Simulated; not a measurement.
Al:

```
Al
1.0
     0.00000    2.02481    2.02481
     2.02481    0.00000    2.02481
     2.02481    2.02481    0.00000
Al
1
Direct
  0.00000 0.00000 0.00000
```

Base run:

```yaml
Program: an electronic-structure code
Functional: PBEsol
Potentials_or_basis: all-electron LAPW, scalar-relativistic
Cutoff: 130 eV (chosen from the basis error)
Basis_error_allowed: 0.001 eV/atom
k_mesh: 11 × 11 × 11
Occupations: fermi-dirac, width 0.05 eV
Spin: no spin polarisation
```

Its results: pressure -1.9 GPa.

Task: The run is repeated on the same cell with these changes: functional from PBEsol to r2SCAN. What comes out?

Result: Pressure -3.2 GPa.

Time and hardware: of two timed runs behind this, the shorter took 2 s of wall time and the longer 3.6 s, on one thread of AMD EPYC 7R43 (Zen 3) or Intel Xeon Platinum 8488C (Sapphire Rapids). Shared hosts; development build.
